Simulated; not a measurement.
## Property card for LiBH4

All numbers below come from DFT PBE+D3(BJ), scalar-relativistic, plane waves, PAW.

Cutoff 420 eV; k points 6×6×4 on the computed 12-atom cell (Γ-centred); Gaussian smearing, width 0.02 eV; no spin polarisation.

The structure is relaxed at this level of theory with its symmetry kept.

```cif
data_structure
_symmetry_space_group_name_H-M 'P 1'
_symmetry_Int_Tables_number 1
_cell_length_a 4.1230
_cell_length_b 4.1230
_cell_length_c 7.0223
_cell_angle_alpha 90.000
_cell_angle_beta 90.000
_cell_angle_gamma 120.000
_cell_volume 103.38
loop_
_atom_site_label
_atom_site_type_symbol
_atom_site_fract_x
_atom_site_fract_y
_atom_site_fract_z
_atom_site_occupancy
Li1 Li 0.33333 0.66667 0.11434 1
Li2 Li 0.66667 0.33333 0.61434 1
B1 B 0.33333 0.66667 0.54953 1
B2 B 0.66667 0.33333 0.04953 1
H1 H 0.33333 0.66667 0.37691 1
H2 H 0.66667 0.33333 0.87691 1
H3 H 0.17272 0.34543 0.60841 1
H4 H 0.82728 0.17272 0.10841 1
H5 H 0.65457 0.82728 0.60841 1
H6 H 0.82728 0.65457 0.10841 1
H7 H 0.17272 0.82728 0.60841 1
H8 H 0.34543 0.17272 0.10841 1
```

- Space group: P6_3mc (No. 186)
- Volume per atom: 8.62 Å³
- Kohn–Sham band gap: 6.84 eV
- Löwdin character of the top 1 eV of the valence band: B 2p 51 %, H 1s 47 %

Cost: 1 run of about 0.58 core-minutes, on Arm Neoverse V2 (shared hosts).